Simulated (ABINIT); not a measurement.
Runs of ABINIT 10.8.3 (patched build) on SbAs. The structure is trigonal, space group R3m (No. 160). The conventional cell has a = 4.065 Å, b = 4.065 Å, c = 11.150 Å, α = 90.00°, β = 90.00°, γ = 120.00°. Sb (site symmetry 3m) is surrounded by 3 As at 2.73 Å. As (site symmetry 3m) is surrounded by 3 Sb at 2.73 Å. The cell is a database's computed one.

```csv
task,level,potentials or basis,cell,k mesh,cutoff (eV),cell freedom (optcell),optimiser (ionmov),cutoff smearing ecutsm (Ha),force stop (Ha/bohr),bands in the sums,gap on the mesh (eV),pressure (GPa),relaxed volume (Å³/atom),largest force (eV/Å)
relaxation of cell and atoms,PBEsol,PseudoDojo NC SR PBEsol v0.4.1 standard,relaxed,6 × 6 × 6,1143,2,2,0.5,2e-05,-,none,0.0,(a),-
optical spectrum,PBEsol,PseudoDojo NC SR PBEsol v0.4.1 standard,as given,8 × 8 × 8,1034,-,-,-,-,23,none,-2.6,-,0.12
single point,PBEsol,PseudoDojo NC SR PBEsol v0.4.1 standard,as given,6 × 6 × 6,1034,-,-,-,-,-,none,-2.7,-,0.07
relaxation of cell and atoms,LDA,PseudoDojo NC SR LDA v0.4.1 standard,relaxed,6 × 6 × 6,1143,2,2,0.5,2e-05,-,none,0.0,24.65,-
single point,LDA,PseudoDojo NC SR LDA v0.4.1 standard,as given,6 × 6 × 6,1088,-,-,-,-,-,none,(c),-,(b)
single point,PBEsol,PseudoDojo NC SR PBEsol v0.4 stringent,as given,6 × 6 × 6,1306,-,-,-,-,-,none,-2.7,-,0.05
optical spectrum,LDA,PseudoDojo NC SR LDA v0.4.1 standard,as given,8 × 8 × 8,1088,-,-,-,-,27,none,-3.2,-,0.01
```

Alike in all rows: no spin polarisation; smearing fermi-dirac 0.05 eV.

Problem. Estimate the missing entries.

Solution. (a) 25.19; (b) 0.04; (c) -3.3.

Caveats: the intraband (Drude) term is left out (some runs); spectra need much finer meshes, so this one isn't converged (some runs).

A k mesh can miss the band edges, and the runs leave out spin-orbit coupling on As, Sb.

A gap of «none» marks a metal or a gap under the smearing width.

Not every run made on this cell is shown here.

Time and hardware: 7 timed runs behind this (inputs of 2 atoms) took 59 s to 12 min of wall time each (median 5.5 min), on 1 to 4 threads or MPI ranks of various AMD EPYC, Arm Neoverse and Intel Xeon processors. Of these: PBEsol single point (2 runs), 59 to 67 s each on 1 to 4 threads or MPI ranks; LDA single point, 88 s on one thread; PBEsol cell relaxation, 7.8 min on 4 MPI ranks; LDA cell relaxation, 11 min on 4 MPI ranks. Each time covers all that its run computed. The hosts were shared, so the times are rough.
